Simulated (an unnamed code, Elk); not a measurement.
Deep levels in CeSb

```
Ce Sb
1.0
     0.00000    3.19950    3.19950
     3.19950    0.00000    3.19950
     3.19950    3.19950    0.00000
Ce Sb
1 1
Direct
  0.00000 0.00000 0.00000
  0.50000 0.50000 0.50000
```

Atoms are numbered in the order listed.

The cell is COD entry 9008615, as deposited and not checked against the literature; nothing was relaxed. It differs from other determinations.

Where the f shell is localised, expect the real compound to differ from this run without U.

Runs of this kind can end on a higher state of the open shell or of the magnetic order, so this needn't be the ground state of the method.

The calculation used DFT, PBE, all-electron APW+lo, Dirac cores, scalar-relativistic bands in Elk 11.2.3 with local patches.

The runs use a Γ-centred 9×9×9 k mesh, Fermi–Dirac smearing of 0.0544 eV, R·Kmax = 8 on the mean sphere radius, lmax = 10, spin-polarised from start moments Ce1 up, ending with a cell moment of 0.86 μB; the unnamed code's LAPW agrees with Elk's plain run of this crystal in finding no gap and within 0.2 μB a magnetic atom in the moment (where the two part, Elk's levels and gaps are left out).

Levels are Kohn–Sham eigenvalues in eV below the Fermi level. Cores are solved by the Dirac equation on point nuclei, without Breit or QED terms; the bands are scalar-relativistic. These are initial-state values: measured binding energies are usually larger (except deep s levels of the heaviest atoms), while splittings and shifts carry over better.

Ce1 (sphere radius 2.80 bohr, 55.61 e inside): 1s 40230.5, 2s 6433.9, 2p1/2 6073.9, 2p3/2 5627.3, 3s 1380.92, 3p1/2 1228.54, 3p3/2 1140.77, 3d3/2 874.52, 3d5/2 855.67, 4s 274.78, 4p1/2 218.18, 4p3/2 199.33, 4d3/2 106.46, 4d5/2 103.16
Sb2 (sphere radius 2.60 bohr, 49.18 e inside): 1s 30279.7, 2s 4601.6, 2p1/2 4304.5, 2p3/2 4052.7, 3s 897.80, 3p1/2 776.39, 3p3/2 729.92, 3d3/2 515.62, 3d5/2 505.96, 4s 143.24, 4p1/2 102.20, 4p3/2 93.61

(1) What are the spin–orbit splittings of the core shells of Ce1?

## Answers

(1) 2p 446.6 eV, 3p 87.8 eV, 3d 18.9 eV, 4p 18.8 eV, 4d 3.3 eV.

Wall times with 2 atoms in the input: unnamed code, 1.7 min on one thread (processor not recorded). The times give a sense of scale. Some hosts were shared, so the times are rough. The unnamed code was a development build.
